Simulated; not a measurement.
# BeSe (F-43m): convergence test of the plane-wave cutoff in Python

Aim: a convergence test of the plane-wave cutoff, for BeSe (F-43m), run from a script.

All numbers are computed with the Python package of the program. Level of theory: DFT PBE, plane waves, PAW.

## (1) The system

It takes space group F-43m (No. 216, cubic). Conventional cell: a = 5.070 Å, b = 5.070 Å, c = 5.070 Å, α = 90.00°, β = 90.00°, γ = 90.00°. Around Be (site symmetry -43m) lie 4 Se at 2.20 Å. Se (site symmetry -43m) has 4 Be at 2.20 Å as nearest neighbours.

The script reads bese.vasp:

```text
BeSe
1.0
   0.00000000    2.53500000    2.53500000
   2.53500000    0.00000000    2.53500000
   2.53500000    2.53500000    0.00000000
Be Se
1 1
Direct
   0.00000000    0.00000000    0.00000000
   0.25000000    0.25000000    0.25000000
```

## (2) The script

The input, bese.py:

```python
"""Convergence of BeSe with the plane-wave cutoff."""

import dft as az
from ase.io import read
import matplotlib.pyplot as plt

atoms = read("bese.vasp", format="vasp")
system = az.Crystal.from_ase(atoms)

calculation = (
    system.calculation()
    .kpoints(mesh=(6, 6, 6), center="gamma")
    .occupations("methfessel_paxton", width=10 * az.meV)
    .forces()
    .stress()
)

rows = []
for value in [250, 300, 350, 400, 450, 500]:
    data = calculation.basis(value).run(threads=1, backend="cpu").report
    rows.append((value, data["free_energy_ev"] / len(data["lattice"]["sites"]), data["n_iterations"], sum(data["stress_gpa"][i][i] for i in range(3)) / 3, max(abs(f) for row in data["forces_ev_ang"] for f in row), data["n_pw"]))

print(" cutoff (eV)   F/atom (eV)    iterations       P (GPa)  max component (eV/A)   plane waves")
for row in rows:
    print(f"{str(row[0]):>12s}  {row[1]:12.5f}  {row[2]:12d}  {row[3]:12.3f}  {row[4]:20.4f}  {row[5]:12d}")

# the last row is the reference
for row in rows[:-1]:
    shift = 1000 * (row[1] - rows[-1][1])
    print(f"{row[0]}: {shift:+.2f} meV/atom" + ("  (within 5 meV)" if abs(shift) < 5 else ""))
plt.figure(figsize=(4.5, 3))
plt.plot([str(row[0]) for row in rows], [1000 * (row[1] - rows[-1][1]) for row in rows], "o-")
plt.xlabel("cutoff (eV)")
plt.ylabel("F - F(last) (meV/atom)")
plt.tight_layout()
plt.savefig("ecut.png", dpi=100)
```

## (3) The run

Launch:

```bash
$ python bese.py
```

The program printed:

```text
DeckWarning: basis.ecutwfc = 250 eV is below the records' recommended 420 eV, and the density's cutoff is lower with it unless basis.ecutrho_ratio is high enough to keep the records' density cutoff: compare with a run at a higher cutoff
DeckWarning: basis.ecutwfc = 300 eV is below the records' recommended 420 eV, and the density's cutoff is lower with it unless basis.ecutrho_ratio is high enough to keep the records' density cutoff: compare with a run at a higher cutoff
DeckWarning: basis.ecutwfc = 350 eV is below the records' recommended 420 eV, and the density's cutoff is lower with it unless basis.ecutrho_ratio is high enough to keep the records' density cutoff: compare with a run at a higher cutoff
DeckWarning: basis.ecutwfc = 400 eV is below the records' recommended 420 eV, and the density's cutoff is lower with it unless basis.ecutrho_ratio is high enough to keep the records' density cutoff: compare with a run at a higher cutoff
 cutoff (eV)   F/atom (eV)    iterations       P (GPa)  max component (eV/A)   plane waves
         250   -2781.48763             6         5.787                0.0000           283
         300   -2781.68340             5         5.419                0.0000           387
         350   -2781.69848             5         5.410                0.0000           531
         400   -2781.69948             6         5.407                0.0000           609
         450   -2781.69972             6         5.408                0.0000           725
         500   -2781.69981             6         5.407                0.0000           869
250: +212.18 meV/atom
300: +16.41 meV/atom
350: +1.33 meV/atom  (within 5 meV)
400: +0.33 meV/atom  (within 5 meV)
450: +0.09 meV/atom  (within 5 meV)
```

(Warnings from the package without file and line.)

Run time: 6.2 s. Hardware: 1 thread of Arm Neoverse V1, shared host; peak memory 0.43 GiB.

## (4) Run by run

One row for each of the 6 runs:

| run | cutoff (eV) | energy from run 6 (meV/atom) | pressure (GPa) | SCF cycles | CPU time (s) |
| --- | --- | --- | --- | --- | --- |
| 1 | 250 | 212.18 | 5.79 | 6 | 0.58 |
| 2 | 300 | 16.41 | 5.42 | 5 | 0.58 |
| 3 | 350 | 1.33 | 5.41 | 5 | 0.64 |
| 4 | 400 | 0.33 | 5.41 | 6 | 0.73 |
| 5 | 450 | 0.09 | 5.41 | 6 | 0.87 |
| 6 | 500 | 0.00 | 5.41 | 6 | 0.96 |

## (5) Outcome

```
                              quantity           value
                         runs compared               6
       last run but one, from the last  +0.09 meV/atom
within 5 meV/atom of the last run from             350
```

From 350 eV on it stays within 5 meV an atom of the value at 500 eV; the first row (250 eV) is off by 212.2 meV and the last but one by 0.09 meV. The energy falls steadily, as expected when plane waves are added. The pressure moves from 5.79 to 5.41 GPa (the program's stress holds a Pulay correction, so it settles early). Caveats:
- Forces vanish by symmetry here and test nothing.
- No functional is typed, so the default, PBE, holds.
- Shifts are counted from the last row, which is itself no proven limit.
